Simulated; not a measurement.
Structure relaxation of Ga2Cu

These are results of DFT PBE, scalar-relativistic, plane waves, PAW, not measurements. Cutoff 420 eV, Γ-centred k mesh, Gaussian smearing, no spin polarisation in the final step.

The start is a database structure of Ga2Cu, space group P4/mmm (No. 123).

```
Ga Cu
1.0
     2.83000    0.00000    0.00000
     0.00000    2.83000    0.00000
     0.00000    0.00000    5.83900
Ga Cu
2 1
Cartesian
  1.4150 1.4150 1.7225
  1.4150 1.4150 4.1165
  0.0000 0.0000 0.0000
```

Steps on the 6×6×4 mesh (3 atoms). 8 of 8 steps are shown, and the free energy counts from the last. Trial steps that were taken back and renewals of the plane-wave basis can be among the rows.

| step | ΔF (meV/atom) | V (Å³/atom) | P (GPa) | largest force component (eV/Å) |
| --- | --- | --- | --- | --- |
| 1 | 26.8 | 15.59 | 0.91 | 0.929 |
| 2 | 10.7 | 15.71 | 0.32 | 0.326 |
| 3 | 5.4 | 15.87 | 0.27 | 0.042 |
| 4 | 4.6 | 15.98 | 0.05 | 0.047 |
| 5 | 0.8 | 16.20 | -0.32 | 0.080 |
| 6 | 1.8 | 16.19 | 0.18 | 0.075 |
| 7 | 0.3 | 16.11 | 0.15 | 0.026 |
| 8 | 0.0 | 16.11 | 0.16 | 0.026 |

Steps on the 16×16×8 mesh (3 atoms). 4 of 6 steps are shown, and the free energy counts from the last.

```tsv
step	ΔF (meV/atom)	V (Å³/atom)	P (GPa)	largest force component (eV/Å)
1	13.2	16.11	0.39	0.155
2	1.5	15.94	0.44	0.056
3	-0.1	15.93	0.09	0.012
6	0.0	15.95	0.00	0.000
```

A final relaxation ran on a 16×16×8 mesh. The relaxed crystal, P4/mmm (No. 123):

```cif
data_structure
_symmetry_space_group_name_H-M 'P4/mmm'
_symmetry_Int_Tables_number 123
_cell_length_a 2.8606
_cell_length_b 2.8606
_cell_length_c 5.8490
_cell_angle_alpha 90.000
_cell_angle_beta 90.000
_cell_angle_gamma 90.000
_cell_volume 47.86
loop_
_atom_site_label
_atom_site_type_symbol
_atom_site_symmetry_multiplicity
_atom_site_Wyckoff_symbol
_atom_site_fract_x
_atom_site_fract_y
_atom_site_fract_z
_atom_site_occupancy
Ga1 Ga 2 h 0.50000 0.50000 0.28298 1
Cu1 Cu 1 a 0.00000 0.00000 0.00000 1
```

```
Volume per atom          : 15.95 Å³
Density                  : 7.04 g/cm³
Energy over the elements : -0.08 eV/atom
Gap on the 16×16×8 mesh  : 0 eV (a metal)
```

Energies over the elements count from the elements' standard structures at the same level, with no empirical corrections.

The final run used a 16×16×8 mesh on its 3-atom cell and 0.10 eV smearing. The k mesh leaves about 4 meV/atom of noise in metals.

Symmetry constrained the relaxation, so the result can be a saddle point.

Timing: 5 timed runs behind this took 2 to 87 s of wall time each (median 18 s), on one thread of Arm Neoverse V2 (where recorded). For example: PBE single point, 2 s; PBE cell relaxation (2 runs), 18 to 87 s each. Launch command of the longest: `dft run input.yaml --threads 1 --pin off --max-ram 2560MiB --backend cpu --events-out ev --progress --plain --runs-dir out`. The times give a sense of scale, and aren't a controlled comparison. Some hosts were shared with other jobs. The program was a development build.
